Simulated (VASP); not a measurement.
# CsCaBr3 in VASP: one cell, several levels of theory

What does VASP give for CsCaBr3, database structure, under +5.7 % equal strain in all directions, the cell held fixed? Runs: PBE, r2SCAN. The results are then set beside those of the unnamed code for the same cell.

The runs shown are made with VASP 6.6.1. PAW datasets, plane waves. Computed at 0 K without zero-point motion; spin polarisation is off.

### Step 1. The cell

The cell comes from an earlier relaxation with r2SCAN in another program.

The symmetry is Pm-3m (No. 221, cubic); a = 6.030 Å in the conventional setting, 43.84 Å³ an atom. Around Cs lie 12 Br at 4.26 Å; around Ca lie 6 Br at 3.01 Å; around Br lie 2 Ca at 3.01 Å and 4 Cs at 4.26 Å.

The structure in full:

Space group Pm-3m (No. 221). a = 6.030 Å, b = 6.030 Å, c = 6.030 Å, α = 90.00°, β = 90.00°, γ = 90.00°
| atom | site | symmetry | x | y | z |
| --- | --- | --- | --- | --- | --- |
| Cs | 1a | m-3m | 0.0000 | 0.0000 | 0.0000 |
| Ca | 1b | m-3m | 0.5000 | 0.5000 | 0.5000 |
| Br | 3c | 4/mm.m | 0.5000 | 0.0000 | 0.5000 |

### Step 2. PBE at this geometry

INCAR reads:

```
ENCUT = 520.000000
SIGMA = 0.020000
EDIFF = 1.00e-07
GGA = PE
PREC = Accurate
IBRION = -1
ISIF = 2
ISMEAR = -1
NBANDS = 28
NELM = 120
NSW = 0
LASPH = .TRUE.
LCHARG = .TRUE.
LELF = .TRUE.
LWAVE = .FALSE.
LREAL = .FALSE.
```

KPOINTS reads:

```
KPOINTS created by Atomic Simulation Environment
0
Gamma
4 4 4
0 0 0
```

KPOINTS_OPT reads:

```
special points
4
Reciprocal
0.0000000000 0.0000000000 0.0000000000 1
0.0000000000 0.5000000000 0.0000000000 1
0.5000000000 0.5000000000 0.0000000000 1
0.5000000000 0.5000000000 0.5000000000 1
```

POSCAR reads:

```
Cs Ca Br
 1.0000000000000000
     6.0296242820000003    0.0000000000000000    0.0000000000000000
     0.0000000000000000    6.0296242820000003    0.0000000000000000
     0.0000000000000000    0.0000000000000000    6.0296242820000003
 Cs  Ca  Br
   1   1   3
Cartesian
  0.0000000000000000  0.0000000000000000  0.0000000000000000
  3.0148121410000002  3.0148121410000002  3.0148121410000002
  3.0148121410000002  0.0000000000000000  3.0148121410000002
  0.0000000000000000  3.0148121410000002  3.0148121410000002
  3.0148121410000002  3.0148121410000002  0.0000000000000000
```

Potentials: the recommended PBE PAW datasets, 40 valence electrons in the neutral cell.

Run with:

```
$ mpirun -np 1 vasp_std
```

Printed to the terminal (iteration lines stand in OSZICAR):

```text
POSCAR found type information on POSCAR CsCaBr
 POSCAR found :  3 types and       5 ions
 LDA part: xc-table for (Slater+PW92), standard interpolation
 POSCAR, INCAR and KPOINTS ok, starting setup
 FFT: planning ... GRIDC
 FFT: planning ... GRID_SOFT
 FFT: planning ... GRID
 WAVECAR not read
 entering main loop
 Start KPOINTS_OPT (optional k-point list driver)
k-point batch [1-4\4]
```

OSZICAR:

```text
N       E                     dE             d eps       ncg     rms          rms(c)
DAV:   1     0.310387294810E+03    0.31039E+03   -0.16766E+04   568   0.119E+03
DAV:   2     0.113621129078E+02   -0.29903E+03   -0.29315E+03   772   0.258E+02
DAV:   3    -0.167698801248E+02   -0.28132E+02   -0.28040E+02   768   0.753E+01
DAV:   4    -0.178618134176E+02   -0.10919E+01   -0.10892E+01   992   0.125E+01
DAV:   5    -0.178792732500E+02   -0.17460E-01   -0.17458E-01   784   0.103E+00    0.465E+00
DAV:   6    -0.175224114861E+02    0.35686E+00   -0.73071E-01   688   0.292E+00    0.280E+00
DAV:   7    -0.174913859594E+02    0.31026E-01   -0.37706E-01   784   0.234E+00    0.102E+00
DAV:   8    -0.175001702953E+02   -0.87843E-02   -0.41071E-02   772   0.100E+00    0.159E-01
DAV:   9    -0.175009075267E+02   -0.73723E-03   -0.51689E-03   776   0.324E-01    0.117E-01
DAV:  10    -0.175011924042E+02   -0.28488E-03   -0.96490E-04   788   0.160E-01    0.237E-02
DAV:  11    -0.175011851552E+02    0.72490E-05   -0.98170E-05   756   0.535E-02    0.890E-03
DAV:  12    -0.175011907423E+02   -0.55871E-05   -0.10082E-05   984   0.153E-02    0.516E-03
DAV:  13    -0.175011913110E+02   -0.56864E-06   -0.19699E-06   756   0.848E-03    0.206E-03
DAV:  14    -0.175011916254E+02   -0.31445E-06   -0.31570E-07   636   0.266E-03    0.517E-04
DAV:  15    -0.175011917441E+02   -0.11865E-06   -0.26363E-08   480   0.101E-03    0.177E-04
DAV:  16    -0.175011917259E+02    0.18194E-07   -0.55442E-09   392   0.363E-04
   1 F= -.17501192E+02 E0= -.17501192E+02  d E =-.175335E-10
       N       E                     dE             ncg
DAV:   1     0.208146268872E+03   -0.30106E+04      224
DAV:   2    -0.966344581924E+03   -0.11745E+04      308
DAV:   3    -0.107551412087E+04   -0.10917E+03      328
DAV:   4    -0.107926340910E+04   -0.37493E+01      392
DAV:   5    -0.107935994242E+04   -0.96533E-01      328
DAV:   6    -0.107936133188E+04   -0.13895E-02      320
DAV:   7    -0.107936139295E+04   -0.61070E-04      352
DAV:   8    -0.107936139380E+04   -0.85223E-06      316
DAV:   9    -0.107936139383E+04   -0.25294E-07      272
```

The lines after F= are the extra pass for the points of KPOINTS_OPT, at fixed density; their E is not a total energy.

From OUTCAR:

```text
k-points           NKPTS =     10   k-points in BZ     NKDIM =     10   number of bands    NBANDS=     28

   NELECT =      40.0000    total number of electrons

   dimension x,y,z NGX =    48 NGY =   48 NGZ =   48
   dimension x,y,z NGXF=    96 NGYF=   96 NGZF=   96

  energy-cutoff  :      520.00
  volume of cell :      219.22
      direct lattice vectors                 reciprocal lattice vectors
     6.029624282  0.000000000  0.000000000     0.165847813  0.000000000  0.000000000
     0.000000000  6.029624282  0.000000000     0.000000000  0.165847813  0.000000000
     0.000000000  0.000000000  6.029624282     0.000000000  0.000000000  0.165847813

 k-points in reciprocal lattice and weights: KPOINTS created by Atomic Simulation Env
   0.00000000  0.00000000  0.00000000       0.016
   0.25000000  0.00000000  0.00000000       0.094
   0.50000000  0.00000000  0.00000000       0.047
   0.25000000  0.25000000  0.00000000       0.188
   0.50000000  0.25000000  0.00000000       0.188
   0.50000000  0.50000000  0.00000000       0.047
   0.25000000  0.25000000  0.25000000       0.125
   0.50000000  0.25000000  0.25000000       0.188
   0.50000000  0.50000000  0.25000000       0.094
   0.50000000  0.50000000  0.50000000       0.016

 E-fermi :  -0.8905

 k-point     1 :       0.0000    0.0000    0.0000
  band No.  band energies     occupation
      1     -41.0431      2.00000
      2     -22.0215      2.00000
      3     -22.0215      2.00000
      4     -22.0215      2.00000
      5     -21.3094      2.00000
      6     -14.0668      2.00000
      7     -13.8584      2.00000
      8     -13.8584      2.00000
      9      -8.0882      2.00000
     10      -8.0882      2.00000
     11      -8.0882      2.00000
     12      -2.8302      2.00000
     13      -2.8302      2.00000
     14      -2.8302      2.00000
     15      -1.7605      2.00000
     16      -1.7605      2.00000
     17      -1.7605      2.00000
     18      -1.5949      2.00000
     19      -1.5949      2.00000
     20      -1.5949      2.00000
     21       2.6568      0.00000
     22       3.3163      0.00000
     23       3.3163      0.00000
     24       3.3163      0.00000
     25       4.0763      0.00000
     26       4.0763      0.00000
     27       4.4547      0.00000
     28       4.4558      0.00000

 k-point     2 :       0.2500    0.0000    0.0000
  band No.  band energies     occupation
      1     -41.0431      2.00000
      2     -22.0245      2.00000
      3     -22.0215      2.00000
      4     -22.0215      2.00000
      5     -21.3091      2.00000
      6     -14.0364      2.00000
      7     -13.8666      2.00000
      8     -13.8577      2.00000
      9      -8.0863      2.00000
     10      -8.0848      2.00000
     11      -8.0848      2.00000
     12      -2.9143      2.00000
     13      -2.7793      2.00000
     14      -2.7793      2.00000
     15      -1.9322      2.00000
     16      -1.8527      2.00000
     17      -1.8527      2.00000
     18      -1.8149      2.00000
     19      -1.6552      2.00000
     20      -1.6552      2.00000
     21       3.2216      0.00000
     22       3.3717      0.00000
     23       3.6577      0.00000
     24       3.6577      0.00000
     25       4.0991      0.00000
     26       4.2904      0.00000
     27       4.8013      0.00000
     28       4.8282      0.00000

 k-point     3 :       0.5000    0.0000    0.0000
  band No.  band energies     occupation
      1     -41.0431      2.00000
      2     -22.0275      2.00000
      3     -22.0214      2.00000
      4     -22.0214      2.00000
      5     -21.3088      2.00000
      6     -14.0023      2.00000
      7     -13.8783      2.00000
      8     -13.8570      2.00000
      9      -8.0844      2.00000
     10      -8.0815      2.00000
     11      -8.0815      2.00000
     12      -2.9989      2.00000
     13      -2.7150      2.00000
     14      -2.7150      2.00000
     15      -2.2086      2.00000
     16      -1.9740      2.00000
     17      -1.9740      2.00000
     18      -1.8670      2.00000
     19      -1.6942      2.00000
     20      -1.6942      2.00000
     21       3.4321      0.00000
     22       3.7253      0.00000
     23       4.0595      0.00000
     24       4.0595      0.00000
     25       4.1092      0.00000
     26       4.5117      0.00000
     27       5.3237      0.00000
     28       5.4322      0.00000

 k-point     4 :       0.2500    0.2500    0.0000
  band No.  band energies     occupation
      1     -41.0431      2.00000
      2     -22.0245      2.00000
      3     -22.0244      2.00000
      4     -22.0214      2.00000
      5     -21.3088      2.00000
      6     -14.0054      2.00000
      7     -13.8687      2.00000
      8     -13.8622      2.00000
      9      -8.0927      2.00000
     10      -8.0832      2.00000
     11      -8.0816      2.00000
     12      -3.1003      2.00000
     13      -2.7172      2.00000
     14      -2.6564      2.00000
     15      -2.2809      2.00000
     16      -1.9048      2.00000
     17      -1.9024      2.00000
     18      -1.7979      2.00000
     19      -1.7678      2.00000
     20      -1.5855      2.00000
     21       3.6399      0.00000
     22       3.6883      0.00000
     23       3.6984      0.00000
     24       3.8911      0.00000
     25       4.3040      0.00000
     26       4.6988      0.00000
     27       5.1059      0.00000
     28       5.1446      0.00000

 k-point     5 :       0.5000    0.2500    0.0000
  band No.  band energies     occupation
      1     -41.0431      2.00000
      2     -22.0274      2.00000
      3     -22.0244      2.00000
      4     -22.0214      2.00000
      5     -21.3085      2.00000
      6     -13.9698      2.00000
      7     -13.8786      2.00000
      8     -13.8636      2.00000
      9      -8.0911      2.00000
     10      -8.0897      2.00000
     11      -8.0784      2.00000
     12      -3.2355      2.00000
     13      -2.6349      2.00000
     14      -2.5877      2.00000
     15      -2.4939      2.00000
     16      -2.0027      2.00000
     17      -1.9856      2.00000
     18      -1.8450      2.00000
     19      -1.8366      2.00000
     20      -1.5303      2.00000
     21       3.7311      0.00000
     22       3.9476      0.00000
     23       4.0657      0.00000
     24       4.2111      0.00000
     25       4.6520      0.00000
     26       4.8860      0.00000
     27       5.4914      0.00000
     28       5.5941      0.00000

[... the tables of k-points 6 to 10 left out ...]

  Total       -2.5976866     -2.5976866     -2.5976866     -0.0000000     -0.0000000     -0.0000000
  in kB      -18.9856984    -18.9856984    -18.9856984     -0.0000000     -0.0000000     -0.0000000
  external PRESSURE =     -18.9856984 kB  Pullay stress =       0.0000000 kB

 POSITION                                       TOTAL-FORCE (eV/Angst)
 -----------------------------------------------------------------------------------
      0.00000      0.00000      0.00000         0.000000      0.000000      0.000000
      3.01481      3.01481      3.01481         0.000000      0.000000      0.000000
      3.01481      0.00000      3.01481         0.000000      0.000000      0.000000
      0.00000      3.01481      3.01481         0.000000      0.000000      0.000000
      3.01481      3.01481      0.00000         0.000000      0.000000      0.000000
 -----------------------------------------------------------------------------------
    total drift:                                0.000000     -0.000000     -0.000000

  FREE ENERGIE OF THE ION-ELECTRON SYSTEM (eV)
  ---------------------------------------------------
  free  energy   TOTEN  =       -17.5011917259 eV

  energy  without entropy=      -17.5011917259  energy(sigma->0) =      -17.50119173
```

Hardware: 1 MPI rank of Intel Xeon Platinum 8488C, shared host.

The levels at the points of KPOINTS_OPT are read from vasprun.xml.

Levels at the named points, in eV from the top of band v (v: the last filled band by count, c: the next):

```csv
point,v−1,v,c,c+1
Γ,-0.25,-0.25,4.00,4.66
X,-0.35,-0.35,4.78,5.07
M,-0.60,-0.01,5.34,5.42
R,0.00,0.00,5.79,5.79
```

The PBE gap is 4.00 eV and indirect (R to Γ), with 4.25 eV as the least direct one. Pressure: -1.90 GPa; the forces vanish within 0.01 eV/Å.

Density in a lattice plane of the grid's cell (edges 6.03 and 6.03 Å, at 0.500 of the third edge), which holds Ca and Br.

Ten even steps from ' ' (-0.70 e/Å³) to '@' (6.67 e/Å³):
```
          ........::::......::::........        
            ........::::::::::........          
            ............::............          
..            ......................            
..........      ..................      ........
..............  ..................  ............
::..............................................
::::::..............::======::..............::::
....::::..........::==##%%##==::..........::::..
    ::::..........::++%%@@%%++::..........::::  
....::::..........::==##%%##==::..........::::..
::::::..............::======::..............::::
::..............................................
..............  ..................  ............
..........      ..................      ........
..            ......................            
            ............::............          
            ........::::::::::........          
          ........::::......::::........        
          ........::::..  ..::::........        
```
Columns run along the first of these edges and rows up along the second, over one cell in 24 and 20 even steps from the bottom left corner. Atoms in the plane (fractional): Ca at (0.50, 0.50), Br at (0.00, 0.50), Br at (0.50, 0.00).

ELF in the same plane.

Ten even steps from ' ' (0.00) to '@' (0.88):
```
        ..==##%%@@@@@@##**##@@@@@@%%##==..      
          ::++%%@@@@@@@@@@@@@@@@@@%%++::        
..          ::**%%@@@@@@@@@@@@@@%%**::          
==--::..      ::++##%%%%%%%%%%##++::      ..::--
####**==::      ..::----------::..      ::==**##
@@@@%%##++::            ..            ::++##%%@@
@@@@@@@@%%++::    ..--++**++--..    ::++%%@@@@@@
@@@@@@@@@@##--  ..++%%%%%%%%%%++..  --##@@@@@@@@
**##@@@@@@%%--  --%%%%##**##%%%%--  --%%@@@@@@##
--**%%@@@@%%--  ==%%%%++==++%%%%==  --%%@@@@%%**
**##@@@@@@%%--  --%%%%##**##%%%%--  --%%@@@@@@##
@@@@@@@@@@##--  ..++%%%%%%%%%%++..  --##@@@@@@@@
@@@@@@@@%%++::    ..--++**++--..    ::++%%@@@@@@
@@@@%%##++::            ..            ::++##%%@@
####**==::      ..::----------::..      ::==**##
==--::..      ::++##%%%%%%%%%%##++::      ..::--
..          ::**%%@@@@@@@@@@@@@@%%**::          
          ::++%%@@@@@@@@@@@@@@@@@@%%++::        
        ..==##%%@@@@@@##**##@@@@@@%%##==..      
        ::++##@@@@@@%%**--**%%@@@@@@##++::      
```
Columns run along the first of these edges and rows up along the second, over one cell in 24 and 20 even steps from the bottom left corner. Atoms in the plane (fractional): Ca at (0.50, 0.50), Br at (0.00, 0.50), Br at (0.50, 0.00).

Both are smooth fields of the valence electrons: close to the nuclei they are not physical.

Outside the cores ELF peaks at 0.89 in the shell around Br, 0.8 Å from Br.

(Part 1 of 2 ends here.)

Wall-clock times with 5 atoms in the input: PBE single point, 1.9 min; r2SCAN single point, 4.3 min. They ran on one MPI rank of Intel Xeon Platinum 8488C. Each time covers all that its run computed. The machines were shared with other jobs, which can slow a run.
